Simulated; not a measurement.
Be4B: competing structures

Computed with DFT PBE, scalar-relativistic, plane waves, PAW. Settings: cutoff 420 eV, Γ-centred meshes no coarser than 0.19 Å⁻¹ for metals and 0.3 Å⁻¹ for insulators (2π included), Gaussian smearing.

These are static lattice energies at zero pressure. Larger cells and other orderings weren't all tried, so the list isn't exhaustive. The k mesh leaves about 4 meV/atom of noise in metals. No run is spin-polarised.

| # | started from | space group | atoms | V (Å³/atom) | ΔE (meV/atom) | gap on mesh (eV) | rattle test |
| --- | --- | --- | --- | --- | --- | --- | --- |
| 1 | database cell | P4/nmm (No. 129) | 10 | 7.9 | 0 | 0.00 | returns |
| 2 | a random cell | Cmmm (No. 65) | 5 | 7.9 | 63 | 0.00 | - |
| 3 | a random cell | Cm (No. 8) | 5 | 7.8 | 234 | 0.00 | - |
| 4 | sites of a reported ScAg4 cell | I4/m (No. 87) | 5 | 7.5 | 315 | 0.00 | - |

The lowest structure: Space group P4/nmm (No. 129), tetragonal, a = 3.347 Å, c = 7.008 Å. Around Be on Wyckoff site a (2 atoms of the primitive cell) lie 4 B at 2.05 Å, 2 Be at 2.13 Å and 4 Be at 2.37 Å; Be on Wyckoff site c (2 atoms of the primitive cell) has 4 Be at 2.08 Å, 1 B at 2.18 Å, 4 Be at 2.25 Å and 4 Be at 2.38 Å; around Be on Wyckoff site f (4 atoms of the primitive cell) lie 2 B at 1.92 Å and 9 Be at 2.08–2.37 Å; B has 4 Be at 1.92 Å, 4 Be at 2.05 Å and 1 Be at 2.18 Å. Its energy against the elements is -0.02 eV/atom. Formation energies are uncorrected and refer to the lowest elemental structures computed at the same level.

```xyz
10
Lattice="3.3470 0.0000 0.0000 0.0000 3.3470 0.0000 0.0000 0.0000 7.0083" Properties=species:S:1:pos:R:3 pbc="T T T"
Be    0.0000    0.0000    0.0000
Be    1.6735    1.6735    0.0000
Be    0.0000    1.6735    3.3701
Be    1.6735    0.0000    3.6381
Be    0.0000    0.0000    2.1343
Be    1.6735    1.6735    2.1343
Be    1.6735    1.6735    4.8740
Be    0.0000    0.0000    4.8740
B     0.0000    1.6735    1.1859
B     1.6735    0.0000    5.8224
```

The second: Space group Cmmm (No. 65), orthorhombic, a = 3.300 Å, b = 7.268 Å, c = 3.286 Å. Around Be on Wyckoff site i (2 atoms of the primitive cell) lie 2 B at 1.97 Å, 9 Be at 2.17–2.33 Å and 1 B at 2.55 Å; Be on Wyckoff site j (2 atoms of the primitive cell) has 2 B at 1.95 Å and 9 Be at 2.10–2.33 Å; around B lie 8 Be at 1.95–1.97 Å.

Run times: 8 of the runs behind this (inputs of 2 to 12 atoms) took 0.82 s to 4.2 min of wall time each (median 32 s), on 1 to 8 threads of various Arm Neoverse and Intel Xeon processors (where recorded). Launch command of the longest: `dft run input.yaml --threads 1 --pin off --max-ram 2560MiB --backend cpu --events-out ev --progress --plain --runs-dir out`. Some hosts were shared, so the times are rough. The program was a development build.
